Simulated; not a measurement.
AlGaAs₂ (R3m), zone-centre modes

All numbers below come from DFT LDA, scalar-relativistic, plane waves, PAW. Cutoff 420 eV, Γ-centred 12×12×12 k-points, Gaussian smearing of 0.05 eV. No spin polarisation.

Zero of the scan (as given, not relaxed at this level, and it needn't be the usual structure):

```
Al Ga As
1.0
     2.00566    1.15797    6.54588
    -2.00566    1.15797    6.54588
     0.00000   -2.31594    6.54588
Al Ga As
1 1 2
Direct
  0.99976 0.99976 0.99976
  0.50013 0.50013 0.50013
  0.12484 0.12484 0.12484
  0.62527 0.62527 0.62527
```

Harmonic modes by finite displacements of 0.02 Å, without the LO–TO term.

(1) At this geometry, is the structure stable against these modes?

(2) List the wavenumbers in cm⁻¹.

Results:

(1) Yes: no mode is imaginary beyond 10 cm⁻¹, and only the three translations lie near zero.

(2) 0, 0, 0, 67, 67, 206, 237, 248, 248, 349, 349, 354.

Cost: 1 run of about 13 core-minutes, on Arm Neoverse V1 (shared hosts).